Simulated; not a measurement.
**TiAl2: from a guess to a relaxed structure**

Method: DFT PBE, scalar-relativistic, plane waves, PAW. Cutoff 420 eV, Gaussian smearing, Γ-centred meshes. Cell and atoms relax first on a coarse mesh and then on a finer one. In between, the cell is made exact in the group found at 0.06 Å. In metals the finer mesh still leaves noise of several meV/atom or more. The steps can't lower the symmetry of their start. No spin polarisation in the relaxation; trial moments died out in a coarse test.

The cell of TiAl2 is invented: random cell by space group and Wyckoff sites (Pmmm, No. 47). Its size is a rough estimate.

```
Ti Al
1.0
     3.08144    0.00000    0.00000
     0.00000    3.44959    0.00000
     0.00000    0.00000    5.23811
Ti Al
1 2
Cartesian
  0.0000 1.7248 2.6191
  0.0000 0.0000 3.6679
  0.0000 0.0000 1.5702
```

Formation energies are uncorrected and refer to the elements' standard structures at the same level.

Question: Where does the relaxation end?

Answer: The symmetry stays Pmmm (No. 47). The volume per atom stays near 18.6 Å³. The shortest distance goes from 2.02 Å (Ti–Al) to 2.62 Å (Al–Al). The energy falls by about 3.3 eV/atom (the start's value is from the coarse mesh). The end is written in a standard setting, so origin, axes and order of atoms can differ from the start's. Conventional cell: a = 2.722 Å, b = 2.804 Å, c = 7.322 Å. Ti has 4 Ti at 2.72–2.80 Å and 4 Al at 2.74 Å; Al has 5 Al at 2.62–2.80 Å and 2 Ti at 2.74 Å.

```xyz
3
Lattice="2.7217 0.0000 0.0000 0.0000 2.8041 0.0000 0.0000 0.0000 7.3219" Properties=species:S:1:pos:R:3 pbc="T T T"
Ti    0.0000    1.4021    3.6609
Al    0.0000    0.0000    6.0115
Al    0.0000    0.0000    1.3104
```

Question: Give its energy and gap.

Answer: The energy over the elements is +0.24 eV/atom and the gap on the 16×16×6 mesh of the 3-atom cell is 0 eV (a metal).

It can't be a ground state, since the elements alone are lower.

The last run used Gaussian smearing of 0.10 eV. Symmetry constrained the relaxation, so the result can be a saddle point. Another cell of TiAl2 relaxed alike, in Cmmm (a cell as deposited in COD), lies 0.66 eV/atom lower, so this cell isn't the stable form at this level.

Wall times, where recorded: PBE single point (2 runs, 3 atoms), 2.3 to 62 s each; PBE cell relaxation (3 runs, 3 to 6 atoms), 51 s to 2 min each. They ran on one thread of Arm Neoverse V1. Launch command: `dft run input.yaml --threads 1 --pin off --max-ram 2560MiB --backend cpu --events-out ev --progress --plain --runs-dir out`. Each time covers all that its run computed. The hosts were shared, so the times are rough. The program was a development build.
